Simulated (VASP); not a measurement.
# BeS (Cm) in VASP: further runs

The runs below take BeS through single point, with PBE.

Everything below comes from runs of VASP 6.6.1. Logs are shortened: lines on timing, memory, paths and dates and some standing lists are left out, and cuts for length are marked.

### Step 1. The crystal as given

Symmetry: Cm, No. 8, monoclinic system. Conventional cell: a = 5.952 Å, b = 3.450 Å, c = 3.429 Å, α = 90.00°, β = 124.95°, γ = 90.00°. Be (site symmetry m) is surrounded by 4 S at 2.10 to 2.11 Å. S (site symmetry m) has 4 Be at 2.10 to 2.11 Å as nearest neighbours.

### Step 2. Single point, PBE

Input file INCAR:

```
PREC     = Accurate       # precision mode
ENCUT    = 520            # plane-wave cutoff, eV
EDIFF    = 1E-6           # SCF threshold, eV
ISMEAR   = 0              # smearing method
SIGMA    = 0.01           # smearing width, eV
LREAL    = False          # projectors in reciprocal space
LASPH    = True           # aspherical terms in the spheres
NELM     = 100            # most SCF steps
ALGO     = Fast           # electronic algorithm
ISIF     = 2              # what is computed and relaxed
LWAVE    = False          # write WAVECAR
LCHARG   = False          # write CHGCAR
GGA      = PE             # functional
NBANDS   = 11             # bands
```

Input file KPOINTS:

```
regular mesh
0
Gamma
  6 6 6
```

Input file POSCAR:

```
BeS
1.0
   -0.0036014933      2.4357515413      2.4429465637
    2.4357515413     -0.0036014933      2.4429465637
    2.4249947218      2.4249947218      0.0071553263
Be S
1 1
Direct
   -0.0004121176     -0.0004121176      0.0008255746
    0.2504121176      0.2504121176      0.2491744254
```

Potentials or basis: VASP PAW PBE potentials, release 64 (Be, S).

Command:

```
> cat potpaw_PBE.64/Be/POTCAR potpaw_PBE.64/S/POTCAR > POTCAR
> mpirun -np 1 vasp_std > vasp.out
```

OUTCAR:

```text
PREC = Accurate
   ENCUT = 520
   EDIFF = 1E-6
   ISMEAR = 0
   LREAL = False
   LASPH = True
   NELM = 100
   ISIF = 2
   GGA = PE

 ion  position               nearest neighbor table
   1  1.000  1.000  0.001-   2 2.10   2 2.11   2 2.11   2 2.11
   2  0.250  0.250  0.249-   1 2.10   1 2.11   1 2.11   1 2.11

  LATTYP: Found a base centered monoclinic cell.
 ALAT       =     5.9518241317
 B/A-ratio  =     0.5796149329
 C/A-ratio  =     0.5762045069
 COS(beta)  =    -0.5727940808

  Lattice vectors:

 A1 = (  -2.4285962151,   0.0107568195,   2.4357912374)
 A2 = (   0.0107568195,  -2.4285962151,   2.4357912374)
 A3 = (   2.4249947218,   2.4249947218,   0.0071553263)

Analysis of symmetry for initial positions (statically):
=====================================================================
 Subroutine PRICEL returns:
 Original cell was already a primitive cell.

 Routine SETGRP: Setting up the symmetry group for a
 base centered monoclinic supercell.

 Subroutine GETGRP returns: Found  2 space group operations
 (whereof  2 operations were pure point group operations)
 out of a pool of  4 trial point group operations.

The static configuration has the point symmetry C_1h.

Analysis of symmetry for dynamics (positions and initial velocities):
=====================================================================
 Subroutine PRICEL returns:
 Original cell was already a primitive cell.

 Routine SETGRP: Setting up the symmetry group for a
 base centered monoclinic supercell.

 Subroutine GETGRP returns: Found  2 space group operations
 (whereof  2 operations were pure point group operations)
 out of a pool of  4 trial point group operations.

The dynamic configuration has the point symmetry C_1h.

 Subroutine INISYM returns: Found  2 space group operations
 (whereof  2 operations are pure point group operations),
 and found     1 'primitive' translations

----------------------------------------------------------------------------------------

                                     Primitive cell

  volume of cell :      28.8596

  direct lattice vectors                    reciprocal lattice vectors
    -0.003601493  2.435751541  2.442946564    -0.205274782  0.204669980  0.204971935
     2.435751541 -0.003601493  2.442946564     0.204669980 -0.205274782  0.204971935
     2.424994722  2.424994722  0.007155326     0.206489309  0.206489309 -0.205576737

  length of vectors
     3.449766145  3.449766145  3.429467889     0.355022578  0.355022578  0.357123878

  position of ions in fractional coordinates (direct lattice)
     0.999587882  0.999587882  0.000825575
     0.250412118  0.250412118  0.249174425

  ion indices of the primitive-cell ions
   primitive index   ion index
                 1           1
                 2           2

----------------------------------------------------------------------------------------

 KPOINTS: regular mesh

Automatic generation of k-mesh.
 Grid dimensions read from file:
 generate k-points for:    6    6    6

 Generating k-lattice:

  Cartesian coordinates                     Fractional coordinates (reciprocal lattice)
    -0.034212464  0.034111663  0.034161989     0.166666667  0.000000000 -0.000000000
     0.034111663 -0.034212464  0.034161989     0.000000000  0.166666667 -0.000000000
     0.034414885  0.034414885 -0.034262789     0.000000000  0.000000000  0.166666667

  Length of vectors
     0.059170430  0.059170430  0.059520646

  Shift w.r.t. Gamma in fractional coordinates (k-lattice)
     0.000000000  0.000000000  0.000000000

 Subroutine IBZKPT returns following result:
 ===========================================

 Found     68 irreducible k-points:

 Following reciprocal coordinates:
            Coordinates               Weight
  0.000000  0.000000  0.000000      1.000000
  0.166667 -0.000000 -0.000000      4.000000
  0.333333 -0.000000  0.000000      4.000000
  0.500000 -0.000000 -0.000000      2.000000
  0.166667  0.166667 -0.000000      2.000000
  0.333333  0.166667  0.000000      4.000000
[... 16 lines left out ...]
 -0.333333  0.166667  0.166667      4.000000
 -0.166667  0.166667  0.166667      4.000000
 [... further k-points ...]
   k-points           NKPTS =     68   k-points in BZ     NKDIM =     68   number of bands    NBANDS=     11
   number of dos      NEDOS =    301   number of ions     NIONS =      2
   total plane-waves  NPLWV =  21952
   dimension x,y,z NGX =    28 NGY =   28 NGZ =   28
   dimension x,y,z NGXF=    56 NGYF=   56 NGZF=   56
   ions per type =               1   1
   NGX,Y,Z   is equivalent  to a cutoff of  13.49, 13.49, 13.57 a.u.
   NGXF,Y,Z  is equivalent  to a cutoff of  26.99, 26.99, 27.15 a.u.
 SYSTEM =  unknown system
   PREC   = accura    normal or accurate (medium, high low for compatibility)
   ISTART =      0    job   : 0-new  1-cont  2-samecut
   ICHARG =      2    charge: 1-file 2-atom 10-const
   ISPIN  =      1    spin polarized calculation?
   LNONCOLLINEAR =      F non collinear calculations
   LSORBIT =      F    spin-orbit coupling
   LASPH  =      T    aspherical Exc in radial PAW
   ENCUT  =  520.0 eV  38.22 Ry    6.18 a.u.   6.41  6.41  6.38*2*pi/ulx,y,z
   NELM   =    100;   NELMIN=  2; NELMDL= -5     # of ELM steps
   EDIFF  = 0.1E-05   stopping-criterion for ELM
   LREAL  =      F    real-space projection
   EDIFFG = 0.1E-04   stopping-criterion for IOM
   NSW    =      0    number of steps for IOM
   IBRION =     -1    ionic relax: 0-MD 1-quasi-New 2-CG
   NFREE  =      0    steps in history (QN), initial steepest desc. (CG)
   ISIF   =      2    stress and relaxation
   ISYM   =      2    0-nonsym 1-usesym 2-fastsym
   POTIM  = 0.5000    time-step for ionic-motion
   TEBEG  =    0.0;   TEEND  =   0.0 temperature during run
   PSTRESS=    0.0 pullay stress
   NELECT =       8.0000    total number of electrons
   NUPDOWN=      -1.0000    fix difference up-down
   EMIN   =  10.00;   EMAX   =-10.00  energy-range for DOS
   EFERMI =   0.00;   METHOD = LEGACY
   ISMEAR =     0;   SIGMA  =   0.01  broadening in eV -4-tet -1-fermi 0-gaus
   EFERMI_NEDOS =   21; number of points for ismear=-14 and -15
   IALGO  =     68    algorithm
   IMIX   =      4    mixing-type and parameters
     AMIX     =   0.40;   BMIX     =  1.00
     AMIX_MAG =   1.60;   BMIX_MAG =  1.00
  volume/ion in A,a.u.               =      14.43        97.38
  Fermi-wavevector in a.u.,A,eV,Ry     =   1.067434  2.017158 15.502695  1.139416
  Thomas-Fermi vector in A             =   2.203051
   LORBIT       =      0    0 simple, 1 ext, 2 COOP (PROOUT), +10 PAW based schemes
   GGA     = PE    functional components
   LHFCALC =     F    Hartree Fock is set to
   AEXX    =    0.0000 exact exchange contribution
   IVDW    =     0    specifies the selected vdW correction
   LEPSILON=     F    determine dielectric tensor
   LRPA    =     F    only Hartree local field effects (RPA)
 non-spin polarized calculation
 RMM-DIIS sequential band-by-band and
 Gauss-broadening in eV      SIGMA  =   0.01
  energy-cutoff  :      520.00
  volume of cell :       28.86
 maximum number of plane-waves:       789
 NGX is ok and might be reduce to    28
   NGX = 13   NGY = 13   NGZ = 13

 number of electron       7.9999999 magnetization

 Free energy of the ion-electron system (eV)
  ---------------------------------------------------
  ext. energy  EPLUGINS =         0.00000000
  ---------------------------------------------------
  free energy    TOTEN  =       -10.01008984 eV

  energy without entropy =      -10.01008984  energy(sigma->0) =      -10.01008984

 E-fermi :   4.1988     XC(G=0):  -9.6812

 val. band max:        4.0922988825   @ k =   0.0000   0.0000   0.0000
 cond. band min:       7.1835202762   @ k =   0.5000   0.0000   0.5000
 fundamental gap:      3.0912213937
 Fermi energy:         4.1988031713

 k-point     1 :       0.0000    0.0000    0.0000
  band No.  band energies     occupation
      1      -9.5585      2.00000
      2       4.0360      2.00000
      3       4.0388      2.00000
      4       4.0923      2.00000
      5       9.6906      0.00000
      6       9.7079      0.00000
      7       9.7497      0.00000
      8       9.8797      0.00000
      9      16.8127      0.00000
     10      16.8779      0.00000
     11      18.8355      0.00000

 k-point     2 :       0.1667   -0.0000   -0.0000
  band No.  band energies     occupation
      1      -9.2547      2.00000
      2       2.1708      2.00000
      3       3.7212      2.00000
      4       3.7720      2.00000
      5       9.6287      0.00000
      6      10.2667      0.00000
      7      10.3252      0.00000
      8      11.8124      0.00000
      9      15.9057      0.00000
     10      15.9815      0.00000
     11      18.5697      0.00000

 k-point     3 :       0.3333   -0.0000    0.0000
  band No.  band energies     occupation
      1      -8.4993      2.00000
      2      -0.4586      2.00000
      3       3.2300      2.00000
      4       3.2787      2.00000
      5       9.5546      0.00000
      6      10.6988      0.00000
      7      10.7503      0.00000
      8      14.3698      0.00000
      9      16.6139      0.00000
     10      16.7082      0.00000
     11      18.2416      0.00000
[... 267 lines left out ...]
 k-point    23 :      -0.3333    0.1667    0.1667
  band No.  band energies     occupation
      1      -7.8788      2.00000
      2      -1.2201      2.00000
      3       1.9587      2.00000
      4       2.5486      2.00000
      5       9.4656      0.00000
      6      11.4543      0.00000
      7      11.9167      0.00000
      8      13.8386      0.00000
      9      17.4428      0.00000
     10      18.9534      0.00000
     11      19.9830      0.00000

 k-point    24 :      -0.1667    0.1667    0.1667
  band No.  band energies     occupation
      1      -8.5357      2.00000
      2       0.4017      2.00000
      3       2.6032      2.00000
      4       2.6356      2.00000
      5       9.2187      0.00000
      6      11.4651      0.00000
      7      11.8355      0.00000
      8      12.1875      0.00000
      9      16.1857      0.00000
     10      18.0461      0.00000
     11      19.7706      0.00000

 [... further k-points ...]

------------------------ aborting loop because EDIFF is reached ----------------------------------------

  FORCE on cell =-STRESS in cart. coord.  units (eV):
  Direction    XX          YY          ZZ          XY          YZ          ZX
  --------------------------------------------------------------------------------------
  -------------------------------------------------------------------------------------
  Total        0.0971399      0.0971399      0.0449355      0.0844284     -0.0417132     -0.0417132
  in kB        5.3928358      5.3928358      2.4946450      4.6871400     -2.3157599     -2.3157599
  external PRESSURE =       4.4267722 kB  Pullay stress =       0.0000000 kB

 VOLUME and BASIS-vectors are now :
 -----------------------------------------------------------------------------
  energy-cutoff  :      520.00
  volume of cell :       28.86
      direct lattice vectors                 reciprocal lattice vectors
    -0.003601493  2.435751541  2.442946564    -0.205274782  0.204669980  0.204971935
     2.435751541 -0.003601493  2.442946564     0.204669980 -0.205274782  0.204971935
     2.424994722  2.424994722  0.007155326     0.206489309  0.206489309 -0.205576737

 POSITION                                       TOTAL-FORCE (eV/Angst)
 -----------------------------------------------------------------------------------
      2.43315      2.43315      4.88389        -0.003976     -0.003976      0.008331
      1.21329      1.21329      1.22527         0.003976      0.003976     -0.008331
 -----------------------------------------------------------------------------------
    total drift:                                0.000021      0.000021     -0.000038

  FREE ENERGIE OF THE ION-ELECTRON SYSTEM (eV)
  ---------------------------------------------------
  free  energy   TOTEN  =       -10.0100898361 eV

  energy  without entropy=      -10.0100898361  energy(sigma->0) =      -10.01008984
```

Wall time 19 s (1 thread of Intel Xeon Platinum 8488C (Sapphire Rapids), shared host); peak memory 0.15 GiB.

Results:

```
Free energy            : -10.0101 eV
Pressure               : 0.4 GPa
Largest force          : 0.010 eV/Å
Band gap on the k mesh : 3.09 eV, indirect (least direct gap 5.60 eV)
```

Forces in eV/Å, atoms in the order of the input:
```
Be  -0.004 -0.004  0.008
S    0.004  0.004 -0.008
```

Stress tensor (GPa, compression positive):
```
 0.54  0.47 -0.23
 0.47  0.54 -0.23
-0.23 -0.23  0.25
```

### Step 3. Single point, PBE

This run uses another cell than the first one, of 14.26 Å³/atom, 0.988 times its volume.

Input file INCAR:

```
PREC = Accurate
ENCUT = 520
EDIFF = 1E-7
ISMEAR = 0
SIGMA = 0.01
LREAL = F
LASPH = T
NELM = 100
ALGO = Normal
ISIF = 2
LWAVE = F
LCHARG = F
GGA = PE
NBANDS = 11
```

Input file KPOINTS:

```
Automatic mesh
0
Gamma
  6 6 6
```

Input file POSCAR:

```
BeS
1.0
    0.0000000000      2.4250000000      2.4250000000
    2.4250000000      0.0000000000      2.4250000000
    2.4250000000      2.4250000000      0.0000000000
Be S
1 1
Direct
    0.0000000000      0.0000000000      0.0000000000
    0.2500000000      0.2500000000      0.2500000000
```

Potentials or basis: VASP PAW PBE potentials, release 64 (Be, S).

Command:

```
> cat potpaw_PBE.64/Be/POTCAR potpaw_PBE.64/S/POTCAR > POTCAR
> mpirun -np 1 vasp_std > vasp.out
```

It took 7.6 s on 1 thread of Intel Xeon Platinum 8488C (Sapphire Rapids), shared host; peak memory 0.14 GiB.

Results (log left out):

| Property | Result |
| --- | --- |
| Free energy | -10.0083 eV |
| Pressure | 1.6 GPa |
| Band gap on the k mesh | 3.11 eV, indirect (least direct gap 5.67 eV) |

Levels at points of the mesh, in eV from the valence-band top:
```
           k point  band 1  band 2  band 3  band 4  band 5  band 6  band 7  band 8  band 9
(0.00, 0.00, 0.00)  -13.69    0.00    0.00    0.00    5.67    5.67    5.67    5.89   12.81
(0.50, 0.00, 0.00)  -12.08   -5.79   -1.03   -1.03    5.48    6.56    6.56   11.21   14.94
(0.50, 0.50, 0.00)  -11.54   -5.02   -2.64   -2.64    3.11    4.92   12.78   12.78   15.56
```

### Step 4. Single point, PBE

Input file INCAR:

```
SYSTEM = BeS
PREC = Accurate
ENCUT = 520
EDIFF = 1E-7
ISMEAR = 0
SIGMA = 0.01
LREAL = .False.
LASPH = .True.
NELM = 100
ALGO = Normal
ISIF = 2
LWAVE = .False.
LCHARG = .False.
GGA = PE
NBANDS = 11
```

Input file KPOINTS:

```
Automatic mesh
0
Gamma
  6 6 6
  0 0 0
```

Input file POSCAR:

```
BeS
1.0
   -0.0036014933      2.4357515416      2.4429465640
    2.4357515416     -0.0036014933      2.4429465640
    2.4249947218      2.4249947218      0.0071553264
Be S
1 1
Direct
   -0.0004121176     -0.0004121176      0.0008255744
    0.2504121176      0.2504121176      0.2491744256
```

Command:

```
> cat potpaw_PBE.64/Be/POTCAR potpaw_PBE.64/S/POTCAR > POTCAR
> mpirun -np 1 vasp_std > vasp.out
```

Wall time 23 s (1 thread of Intel Xeon Platinum 8488C (Sapphire Rapids), shared host); peak memory 0.15 GiB.

It converged, with:

```
Free energy            : -10.0101 eV
Pressure               : 0.5 GPa
Largest force          : 0.010 eV/Å
Band gap on the k mesh : 3.09 eV, indirect (least direct gap 5.60 eV)
```

Forces on the atoms (eV/Å):
```
Be  -0.004 -0.004  0.008
S    0.004  0.004 -0.008
```

Stress tensor (GPa, compression positive):
```
 0.55  0.47 -0.23
 0.47  0.55 -0.23
-0.23 -0.23  0.26
```

Levels at points of the mesh, in eV from the valence-band top:
```
           k point  band 1  band 2  band 3  band 4  band 5  band 6  band 7  band 8
(0.00, 0.00, 0.00)  -13.65   -0.06   -0.05    0.00    5.60    5.62    5.66    5.79
(0.50, 0.00, 0.00)  -12.08   -5.75   -1.06   -1.01    5.42    6.52    6.57   11.13
(0.50, 0.50, 0.00)  -11.55   -5.01   -2.66   -2.58    3.11    4.91   12.63   12.67
(0.00, 0.00, 0.50)  -12.05   -5.74   -1.10   -1.08    5.35    6.49    6.50   11.09
(0.50, 0.00, 0.50)  -11.54   -4.99   -2.66   -2.63    3.09    4.88   12.64   12.66
(0.50, 0.50, 0.50)  -12.07   -5.75   -1.06   -1.05    5.40    6.52    6.53   11.11
```

A k mesh can miss the band edges. PBE gaps usually lie below the measured ones, often by a third to a half.

### Step 5. Single point, PBE

This run uses another cell than the first one, of 14.26 Å³/atom, 0.988 times its volume.

INCAR is that of step 4.

Input file KPOINTS:

```
regular mesh
0
Gamma
  6 6 6
  0 0 0
```

Input file POSCAR:

```
BeS
1.0
    0.0000000000      2.4250000000      2.4250000000
    2.4250000000      0.0000000000      2.4250000000
    2.4250000000      2.4250000000      0.0000000000
Be S
1 1
Direct
    0.0000000000      0.0000000000      0.0000000000
    0.2500000000      0.2500000000      0.2500000000
```

Command:

```
> cat potpaw_PBE.64/Be/POTCAR potpaw_PBE.64/S/POTCAR > POTCAR
> mpirun -np 1 vasp_std > vasp.out
```

Wall time 9.5 s (1 thread of Intel Xeon Platinum 8488C (Sapphire Rapids), shared host); peak memory 0.14 GiB.

Results (log left out):

| Property | Result |
| --- | --- |
| Free energy | -10.0083 eV |
| Pressure | 1.6 GPa |
| Band gap on the k mesh | 3.11 eV, indirect (least direct gap 5.67 eV) |

Levels at points of the mesh, in eV from the valence-band top:
```
           k point  band 1  band 2  band 3  band 4  band 5  band 6  band 7  band 8  band 9
(0.00, 0.00, 0.00)  -13.69    0.00    0.00    0.00    5.67    5.67    5.67    5.89   12.81
(0.50, 0.00, 0.00)  -12.08   -5.79   -1.03   -1.03    5.48    6.56    6.56   11.21   14.94
(0.50, 0.50, 0.00)  -11.54   -5.02   -2.64   -2.64    3.11    4.92   12.78   12.78   15.56
```
